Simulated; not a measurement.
HCN on a (110) slab of AlAs (F-43m (No. 216)), 4 planes, outer planes AlAs (top) and AlAs (bottom), 1 a cell of 45.4 Å², relaxed and still whole (its atoms last):

```
CELL_PARAMETERS angstrom
8.01039 0.00000 0.00000
0.00000 5.66420 0.00000
0.00000 0.00000 24.00779
ATOMIC_POSITIONS crystal
Al 0.25000 0.50000 0.33323
Al 0.75000 0.50000 0.33323
As 0.50000 0.25000 0.33323
As 0.00000 0.25000 0.33323
Al 0.50000 0.00000 0.41664
Al 0.00000 0.00000 0.41664
As 0.75000 0.75000 0.41664
As 0.25000 0.75000 0.41664
Al 0.75169 0.50280 0.50381
Al 0.24726 0.50336 0.50397
As 0.99958 0.25172 0.49932
As 0.49940 0.25521 0.50092
Al 0.99922 0.96362 0.57419
Al 0.49875 0.92998 0.56563
As 0.24771 0.72342 0.59255
As 0.75037 0.72377 0.59221
C 0.99476 0.37279 0.65936
N 0.99724 0.19304 0.63634
H 0.99296 0.53333 0.68312
```

Computed with DFT PBE+D3(BJ), scalar-relativistic, plane waves, PAW. Plane waves to 420 eV, a k mesh through Γ of 2×3×1 on the computed 19-atom cell and Gaussian smearing (0.05 eV); no spin polarisation. A dipole correction removes the field between periodic images along c.

It binds with 1.00 eV a molecule against the clean slab and the free molecule (no zero-point or thermal terms); its shortest contact is N–Al 1.98 Å. Take first-order desorption with no barrier to adsorption, no reaction on the face and an assumed prefactor of 10^13 s⁻¹.

Question: How long does a molecule stay at 400 K?

Answer: τ = ν⁻¹·exp(E/k_BT) with k_BT = 0.0345 eV: E/k_BT = 29.0, so τ ≈ 4×10^-1 s. It leaves within a purge of seconds.

Question: Where does its peak lie in a desorption experiment heated at 5 K/s?

Answer: The peak obeys E/(k_B·T_p²) = (ν/β)·exp(−E/k_BT_p). Solving gives T_p ≈ 376 K (E/k_BT_p = 30.8). An error of 0.1 eV in E moves it by about 38 K, and larger molecules have larger prefactors, which lowers it.

Question: Is this physisorption or chemisorption?

Answer: The tightest contact, N–Al 1.98 Å, is 1.03 times the sum of covalent radii, and deformation and lateral interaction add up to +0.10 eV. This is chemisorption.

The clean reference is an ideal cut relaxed in this small cell. Real faces with dangling bonds reconstruct or are passivated, and a lower clean face would weaken the binding, shorten τ and lower T_p.

The molecule may also break up before it leaves, which wasn't tried.

Wall times, where recorded: PBE+D3(BJ) cell relaxation (2 atoms), 1.8 s; PBE+D3(BJ) single point (3 runs, 3 to 19 atoms), 1.7 to 11 s each; PBE+D3(BJ) relaxation (5 runs, 3 to 19 atoms), 8.6 s to 6.3 min each. They ran on 4 threads of various Arm Neoverse and Intel Xeon processors. Launch command of the longest: `dft run input.yaml --threads 4 --pin off --max-ram 10240MiB --backend cpu --events-out ev --progress --plain --runs-dir out`. Each time covers all that its run computed. The hosts were shared, and the program was a development build.
